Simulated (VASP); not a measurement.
# SnS2 (Berndtite-2T) (P-3m1) in VASP: further runs, part 2 of 2

VASP 6.6.1. The steps go on from the part before.

## (5) Single point, PBE

File INCAR:

```
SYSTEM = SnS2
PREC = Accurate
ENCUT = 550
EDIFF = 1E-6
ISMEAR = 0
SIGMA = 0.05
LREAL = .False.
LASPH = .True.
NELM = 100
ALGO = Normal
ISIF = 2
LWAVE = .False.
LCHARG = .False.
GGA = PE
```

File KPOINTS:

```
Automatic mesh
0
Gamma
  8 8 5
  0 0 0
```

File POSCAR:

```
SnS2
3.639
    1.000000000000      0.000000000000      0.000000000000
   -0.500000000000      0.866025403792      0.000000000000
    0.000000000000      0.000000000000      1.612530915087
Sn S
1 2
Direct
    0.0000000000      0.0000000000      0.0000000000
    0.6666666667      0.3333333333      0.7500000000
    0.3333333333      0.6666666667      0.2500000000
```

Potentials or basis: VASP PAW PBE potentials, release 64 (Sn_d_GW, S_GW).

Command:

```
> cat potpaw_PBE.64/Sn_d_GW/POTCAR potpaw_PBE.64/S_GW/POTCAR > POTCAR
> mpirun -np 1 vasp_std > vasp.out
```

OUTCAR:

```text
SYSTEM = SnS2
   PREC = Accurate
   ENCUT = 550
   EDIFF = 1E-6
   ISMEAR = 0
   LREAL = .False.
   LASPH = .True.
   NELM = 100
   ISIF = 2
   GGA = PE

 ion  position               nearest neighbor table
   1  0.000  0.000  0.000-   2 2.56   3 2.56   2 2.56   3 2.56   2 2.56   3 2.56
   2  0.667  0.333  0.750-   1 2.56   1 2.56   1 2.56
   3  0.333  0.667  0.250-   1 2.56   1 2.56   1 2.56

  LATTYP: Found a hexagonal cell.
 ALAT       =     3.6390000000
 C/A-ratio  =     1.6125309151

  Lattice vectors:

 A1 = (   3.6390000000,   0.0000000000,   0.0000000000)
 A2 = (  -1.8195000000,   3.1514664444,   0.0000000000)
 A3 = (   0.0000000000,   0.0000000000,   5.8680000000)

Analysis of symmetry for initial positions (statically):
=====================================================================
 Subroutine PRICEL returns:
 Original cell was already a primitive cell.

 Routine SETGRP: Setting up the symmetry group for a
 hexagonal supercell.

 Subroutine GETGRP returns: Found 12 space group operations
 (whereof 12 operations were pure point group operations)
 out of a pool of 24 trial point group operations.

The static configuration has the point symmetry D_3d.

Analysis of symmetry for dynamics (positions and initial velocities):
=====================================================================
 Subroutine PRICEL returns:
 Original cell was already a primitive cell.

 Routine SETGRP: Setting up the symmetry group for a
 hexagonal supercell.

 Subroutine GETGRP returns: Found 12 space group operations
 (whereof 12 operations were pure point group operations)
 out of a pool of 24 trial point group operations.

The dynamic configuration has the point symmetry D_3d.

 Subroutine INISYM returns: Found 12 space group operations
 (whereof 12 operations are pure point group operations),
 and found     1 'primitive' translations

----------------------------------------------------------------------------------------

                                     Primitive cell

  volume of cell :      67.2953

  direct lattice vectors                    reciprocal lattice vectors
     3.639000000  0.000000000  0.000000000     0.274800769  0.158656298  0.000000000
    -1.819500000  3.151466444  0.000000000     0.000000000  0.317312596  0.000000000
     0.000000000  0.000000000  5.868000000     0.000000000  0.000000000  0.170415815

  length of vectors
     3.639000000  3.639000000  5.868000000     0.317312596  0.317312596  0.170415815

  position of ions in fractional coordinates (direct lattice)
     0.000000000  0.000000000  0.000000000
     0.666666667  0.333333333  0.750000000
     0.333333333  0.666666667  0.250000000

  ion indices of the primitive-cell ions
   primitive index   ion index
                 1           1
                 2           2
                 3           3

----------------------------------------------------------------------------------------

 KPOINTS: Automatic mesh

Automatic generation of k-mesh.
 Grid dimensions read from file:
 generate k-points for:    8    8    5

 Generating k-lattice:

  Cartesian coordinates                     Fractional coordinates (reciprocal lattice)
     0.034350096  0.019832037  0.000000000     0.125000000  0.000000000  0.000000000
     0.000000000  0.039664075  0.000000000     0.000000000  0.125000000  0.000000000
     0.000000000  0.000000000  0.034083163     0.000000000  0.000000000  0.200000000

  Length of vectors
     0.039664075  0.039664075  0.034083163

  Shift w.r.t. Gamma in fractional coordinates (k-lattice)
     0.000000000  0.000000000  0.000000000

 Subroutine IBZKPT returns following result:
 ===========================================

 Found     40 irreducible k-points:

 Following reciprocal coordinates:
            Coordinates               Weight
  0.000000  0.000000  0.000000      1.000000
  0.125000  0.000000  0.000000      6.000000
  0.250000  0.000000  0.000000      6.000000
  0.375000  0.000000  0.000000      6.000000
  0.500000  0.000000  0.000000      3.000000
  0.125000  0.125000  0.000000      6.000000
[... 16 lines left out ...]
 -0.125000  0.500000  0.200000     12.000000
  0.250000  0.250000  0.200000     12.000000
 [... further k-points ...]
   k-points           NKPTS =     40   k-points in BZ     NKDIM =     40   number of bands    NBANDS=     17
   number of dos      NEDOS =    301   number of ions     NIONS =      3
   total plane-waves  NPLWV =  37632
   dimension x,y,z NGX =    28 NGY =   28 NGZ =   48
   dimension x,y,z NGXF=    56 NGYF=   56 NGZF=   96
   ions per type =               1   2
   NGX,Y,Z   is equivalent  to a cutoff of  12.79, 12.79, 13.60 a.u.
   NGXF,Y,Z  is equivalent  to a cutoff of  25.58, 25.58, 27.20 a.u.
 SYSTEM =  SnS2
   PREC   = accura    normal or accurate (medium, high low for compatibility)
   ISTART =      0    job   : 0-new  1-cont  2-samecut
   ICHARG =      2    charge: 1-file 2-atom 10-const
   ISPIN  =      1    spin polarized calculation?
   LNONCOLLINEAR =      F non collinear calculations
   LSORBIT =      F    spin-orbit coupling
   LASPH  =      T    aspherical Exc in radial PAW
   ENCUT  =  550.0 eV  40.42 Ry    6.36 a.u.   6.96  6.96 11.22*2*pi/ulx,y,z
   NELM   =    100;   NELMIN=  2; NELMDL= -5     # of ELM steps
   EDIFF  = 0.1E-05   stopping-criterion for ELM
   LREAL  =      F    real-space projection
   EDIFFG = 0.1E-04   stopping-criterion for IOM
   NSW    =      0    number of steps for IOM
   IBRION =     -1    ionic relax: 0-MD 1-quasi-New 2-CG
   NFREE  =      0    steps in history (QN), initial steepest desc. (CG)
   ISIF   =      2    stress and relaxation
   ISYM   =      2    0-nonsym 1-usesym 2-fastsym
   POTIM  = 0.5000    time-step for ionic-motion
   TEBEG  =    0.0;   TEEND  =   0.0 temperature during run
   PSTRESS=    0.0 pullay stress
   NELECT =      26.0000    total number of electrons
   NUPDOWN=      -1.0000    fix difference up-down
   EMIN   =  10.00;   EMAX   =-10.00  energy-range for DOS
   EFERMI =   0.00;   METHOD = LEGACY
   ISMEAR =     0;   SIGMA  =   0.05  broadening in eV -4-tet -1-fermi 0-gaus
   EFERMI_NEDOS =   21; number of points for ismear=-14 and -15
   IALGO  =     38    algorithm
   IMIX   =      4    mixing-type and parameters
     AMIX     =   0.40;   BMIX     =  1.00
     AMIX_MAG =   1.60;   BMIX_MAG =  1.00
  volume/ion in A,a.u.               =      22.43       151.38
  Fermi-wavevector in a.u.,A,eV,Ry     =   1.192352  2.253218 19.343434  1.421702
  Thomas-Fermi vector in A             =   2.328392
   LORBIT       =      0    0 simple, 1 ext, 2 COOP (PROOUT), +10 PAW based schemes
   GGA     = PE    functional components
   LHFCALC =     F    Hartree Fock is set to
   AEXX    =    0.0000 exact exchange contribution
   IVDW    =     0    specifies the selected vdW correction
   LEPSILON=     F    determine dielectric tensor
   LRPA    =     F    only Hartree local field effects (RPA)
 non-spin polarized calculation
 Gauss-broadening in eV      SIGMA  =   0.05
  energy-cutoff  :      550.00
  volume of cell :       67.30
 maximum number of plane-waves:      1983
   NGX = 13   NGY = 13   NGZ = 23

 number of electron      26.0000006 magnetization

 Free energy of the ion-electron system (eV)
  ---------------------------------------------------
  ext. energy  EPLUGINS =         0.00000000
  ---------------------------------------------------
  free energy    TOTEN  =       -13.12978487 eV

  energy without entropy =      -13.12978487  energy(sigma->0) =      -13.12978487

 E-fermi :   4.1582     XC(G=0):  -9.7107

 val. band max:        3.8669012248   @ k =   0.0000   0.0000   0.0000
 cond. band min:       5.3260679686   @ k =   0.5000   0.0000   0.4000
 fundamental gap:      1.4591667438
 Fermi energy:         4.1582257982

 k-point     1 :       0.0000    0.0000    0.0000
  band No.  band energies     occupation
      1     -17.1112      2.00000
      2     -17.1112      2.00000
      3     -17.0660      2.00000
      4     -17.0382      2.00000
      5     -17.0382      2.00000
      6     -10.0166      2.00000
[... 9 lines left out ...]
     16       9.2998      0.00000
     17       9.2999      0.00000
[... 443 lines left out ...]
      1     -17.1588      2.00000
      2     -17.1033      2.00000
      3     -17.0563      2.00000
      4     -17.0350      2.00000
      5     -17.0055      2.00000
      6      -8.1622      2.00000
[... 9 lines left out ...]
     16      10.4452      0.00000
     17      11.2920      0.00000

 [... further k-points ...]

------------------------ aborting loop because EDIFF is reached ----------------------------------------

  FORCE on cell =-STRESS in cart. coord.  units (eV):
  Direction    XX          YY          ZZ          XY          YZ          ZX
  --------------------------------------------------------------------------------------
  -------------------------------------------------------------------------------------
  Total        1.8164068      1.8164068      1.6562636     -0.0000000     -0.0000000     -0.0000000
  in kB       43.2452935     43.2452936     39.4325807     -0.0000000     -0.0000000     -0.0000000
  external PRESSURE =      41.9743893 kB  Pullay stress =       0.0000000 kB

 VOLUME and BASIS-vectors are now :
 -----------------------------------------------------------------------------
  energy-cutoff  :      550.00
  volume of cell :       67.30
      direct lattice vectors                 reciprocal lattice vectors
     3.639000000  0.000000000  0.000000000     0.274800769  0.158656298  0.000000000
    -1.819500000  3.151466444  0.000000000     0.000000000  0.317312596  0.000000000
     0.000000000  0.000000000  5.868000000     0.000000000  0.000000000  0.170415815

 POSITION                                       TOTAL-FORCE (eV/Angst)
 -----------------------------------------------------------------------------------
      0.00000      0.00000      0.00000        -0.000000      0.000000      0.000000
      1.81950      1.05049      4.40100         0.000000     -0.000000     -0.244461
     -0.00000      2.10098      1.46700        -0.000000      0.000000      0.244461
 -----------------------------------------------------------------------------------
    total drift:                               -0.000000     -0.000000     -0.000000

  FREE ENERGIE OF THE ION-ELECTRON SYSTEM (eV)
  ---------------------------------------------------
  free  energy   TOTEN  =       -13.1297848696 eV

  energy  without entropy=      -13.1297848696  energy(sigma->0) =      -13.12978487
```

OSZICAR:

```text
N       E                     dE             d eps       ncg     rms          rms(c)
DAV:   1     0.168008252344E+03    0.16801E+03   -0.11500E+04  1770   0.857E+03
DAV:   2     0.565029283218E+01   -0.16236E+03   -0.15968E+03  2218   0.855E+02
DAV:   3    -0.125577352005E+02   -0.18208E+02   -0.17458E+02  2241   0.213E+02
DAV:   4    -0.136178065506E+02   -0.10601E+01   -0.10448E+01  2478   0.601E+01
DAV:   5    -0.136522990502E+02   -0.34492E-01   -0.34251E-01  2104   0.664E+00    0.978E+00
DAV:   6    -0.131622579933E+02    0.49004E+00   -0.12438E+00  2376   0.529E+01    0.581E+00
DAV:   7    -0.131303388981E+02    0.31919E-01   -0.33116E-01  2304   0.106E+01    0.248E+00
DAV:   8    -0.131308901260E+02   -0.55123E-03   -0.38423E-02  1952   0.823E+00    0.271E-01
DAV:   9    -0.131296285670E+02    0.12616E-02   -0.78132E-03  1880   0.328E+00    0.164E-01
DAV:  10    -0.131297890865E+02   -0.16052E-03   -0.14080E-03  2470   0.312E-01    0.394E-02
DAV:  11    -0.131297759415E+02    0.13145E-04   -0.99627E-05  2176   0.877E-02    0.218E-02
DAV:  12    -0.131297851949E+02   -0.92534E-05   -0.21913E-05  1912   0.922E-02    0.433E-03
DAV:  13    -0.131297848696E+02    0.32531E-06   -0.27700E-06  1592   0.530E-02
   1 F= -.13129785E+02 E0= -.13129785E+02  d E =-.212394E-18
```

Run time: 50 s. Hardware: 1 thread of Intel Xeon Platinum 8488C (Sapphire Rapids), shared host; peak memory 0.23 GiB.

What came out:

| Quantity | Value |
| --- | --- |
| Free energy | -13.1298 eV |
| Pressure | 4.2 GPa |
| Largest force | 0.244 eV/Å |
| Band gap on the k mesh | 1.46 eV, indirect (least direct gap 1.95 eV) |

Forces in eV/Å, atoms in the order of the input:
```
Sn   0.000  0.000  0.000
S    0.000  0.000 -0.244
S    0.000  0.000  0.244
```

Caveat: spin-orbit coupling is left out, which moves the levels of the heavy elements; an odd mesh through Γ misses points on the zone boundary, where band edges often lie; this functional lacks dispersion, which binds the layers, so the pressure and a relaxed spacing across them are unreliable.

## (6) Single point, PBE

File run.py:

```python
from ase.calculators.vasp import Vasp
from ase.dft.bandgap import bandgap
from ase.io import read

atoms = read('SnS2.xyz')
calc = Vasp(
    directory='calc',
    xc='pbe',
    pp='PBE',
    setups='gw',
    prec='Accurate',
    encut=550,
    ediff=1e-06,
    ismear=0,
    sigma=0.05,
    lreal=False,
    lasph=True,
    nelm=60,
    algo='Normal',
    isif=2,
    lwave=False,
    lcharg=True,
    lelf=True,
    lvhar=True,
    kpts=[8, 8, 5],
    gamma=True,
    nbands=20,
)
atoms.calc = calc

print('energy (eV):', atoms.get_potential_energy())
print('free energy (eV):', atoms.get_potential_energy(force_consistent=True))
print('forces (eV/A):')
print(atoms.get_forces())
print('stress (eV/A^3, Voigt):', atoms.get_stress())
print('Fermi level (eV):', calc.get_fermi_level())
gap, top, bottom = bandgap(calc)
print('band gap (eV):', gap, 'from (spin, k, band)', top, 'to', bottom)
```

File SnS2.xyz:

```xyz
3
Lattice="3.6390000000 0.0000000000 0.0000000000 -1.8195000000 3.1514664444 0.0000000000 0.0000000000 0.0000000000 5.8680000000" Properties=species:S:1:pos:R:3 pbc="T T T"
Sn     0.0000000000      0.0000000000      0.0000000000
S      1.8195000002      1.0504888147      4.4010000000
S     -0.0000000002      2.1009776297      1.4670000000
```

Potentials or basis: VASP PAW PBE potentials, release 64 (Sn_d_GW, S_GW).

Command:

```
> python run.py
```

Run time: 65 s. Hardware: 1 thread of Intel Xeon Platinum 8488C (Sapphire Rapids), shared host; peak memory 0.24 GiB.

The run converged. Its results:

| Quantity | Value |
| --- | --- |
| Free energy | -13.1298 eV |
| Pressure | 4.2 GPa |
| Largest force | 0.245 eV/Å |
| Band gap on the k mesh | 1.46 eV, indirect (least direct gap 1.95 eV) |

Forces on the atoms (eV/Å):
```
Sn   0.000  0.000  0.000
S    0.000  0.000 -0.245
S    0.000  0.000  0.245
```

Stress tensor (GPa, compression positive):
```
4.33 0.00 0.00
0.00 4.33 0.00
0.00 0.00 3.95
```

Levels at points of the mesh, in eV from the valence-band top:
| k point | band 10 | band 11 | band 12 | band 13 | band 14 | band 15 | band 16 | band 17 |
| --- | --- | --- | --- | --- | --- | --- | --- | --- |
| (0.00, 0.00, 0.00) | -0.66 | -0.38 | -0.38 | 0.00 | 1.97 | 3.65 | 5.43 | 5.43 |
| (0.50, 0.00, 0.00) | -2.76 | -2.58 | -1.05 | -0.30 | 1.72 | 4.47 | 5.92 | 6.12 |

Caveat: spin-orbit coupling is left out, which moves the levels of the heavy elements; an odd mesh through Γ misses points on the zone boundary, where band edges often lie; this functional lacks dispersion, which binds the layers, so the pressure and a relaxed spacing across them are unreliable.

## (7) The reference run

An earlier run on the cell as given: functional PBEsol; potentials or basis VASP PAW PBE potentials, release 64 (Sn_d, S); cutoff 520 eV; k mesh 8 × 8 × 5; occupations fermi-dirac, width 0.05 eV; no spin polarisation.

- Pressure: 1.1 GPa
- Largest force: 0.099 eV/Å
- Band gap on the k mesh: 1.39 eV, indirect (least direct gap 1.87 eV)

## (8) The runs side by side

```tsv
level	potentials or basis	k mesh	cutoff (eV)	smearing	ladder	mesh quality	gap on the mesh (eV)	pressure (GPa)	largest force (eV/Å)
PBE	VASP PAW PBE potentials, release 64 (Sn_d_GW, S_GW)	4 × 4 × 2	500	gaussian 0.02 eV	-	coarse	1.50	4.5	0.22
PBE	VASP PAW PBE potentials, release 64 (Sn_d, S)	8 × 8 × 5	520	gaussian 0.012 eV	-	not flagged	1.48	4.2	0.24
PBE	VASP PAW PBE potentials, release 64 (Sn_d_GW, S_GW)	8 × 8 × 5	550	gaussian 0.05 eV	-	not flagged	1.46	4.2	0.24
PBEsol	VASP PAW PBE potentials, release 64 (Sn_d, S)	8 × 8 × 5	520	fermi-dirac 0.05 eV	free	not flagged	1.39	1.1	0.10
```

Alike in all rows: task single point; no spin polarisation; cell as given.

Caveats: some runs use coarse meshes; spin-orbit coupling is left out, which moves the levels of the heavy elements; this functional lacks dispersion, which binds the layers, so the pressure and a relaxed spacing across them are unreliable; an odd mesh through Γ misses points on the zone boundary, where band edges often lie (some runs); the PAW data sets were made with another functional, which shifts forces and pressure a little (some runs).

Absolute energies hang on the potentials; compare differences alone.
